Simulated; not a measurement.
BiO under changes of volume

One of the cells (21.630 Å³/atom); the others are scaled copies at fixed shape and fractional positions:

```
Bi O
1.0
     1.99990    1.15464    3.12233
    -1.99990    1.15464    3.12233
     0.00000   -2.30928    3.12233
Bi O
1 1
Cartesian
  0.0000 0.0000 0.0681
  0.0000 0.0000 2.5078
```

The cell comes from a database or a generator and needn't be the stable form of this composition.

```yaml
Program: an electronic-structure code
Functional: LDA
Potentials_or_basis: all-electron LAPW, scalar-relativistic
Cutoff: 295 eV (chosen from the basis error)
Basis_error_allowed: 0.001 eV/atom
k_mesh: 8 × 8 × 8
Occupations: fermi-dirac, width 0.05 eV
Spin: no spin polarisation
```

```tsv
volume (Å³/atom)	energy over the lowest point (meV/atom)	pressure (GPa)	largest force (eV/Å)
20.332	0.00	0.0	0.015
20.765	2.50	-1.8	0.026
21.197	9.81	-3.5	0.035
21.630	21.41	-5.0	0.044
22.063	36.84	-6.4	0.052
22.495	55.67	-7.5	0.059
22.928	?	?	?
```

Problem. What does the run at 22.928 Å³/atom give?

Solution. Energy over the lowest point 77.52 meV/atom; pressure -8.6 GPa; largest force 0.066 eV/Å.

Worked out: A Birch-Murnaghan fit of order 3 (a polynomial in V^(-2/3)) to the other rows has its minimum at 20.34 Å³/atom with B0 = V·E''(V) = 93 GPa and B' = 4.3 at fixed shape and positions, which overstates the stiffness. It gives 77.59 meV/atom at 22.928 Å³/atom, against the run's 77.52, and -dE/dV = -8.6 GPa, against -8.6.

Energies are extrapolated to zero smearing.

Caveats: an odd number of electrons without spin polarisation forces a metal; a magnetic or distorted state may lie lower.

The runs don't all hold the same shells in valence.

Run times: 6 timed runs behind this (LDA single point; inputs of 2 atoms) took 9.1 to 11 s of wall time each (median 11 s), on one thread of AMD EPYC 9R45 (Zen 5). Launch command: `dft run input.yaml --threads 1 --pin off --max-ram 3072MiB --backend cpu --events-out ev --progress --plain --runs-dir out`. The hosts were shared, so the times are rough. The program was a development build.
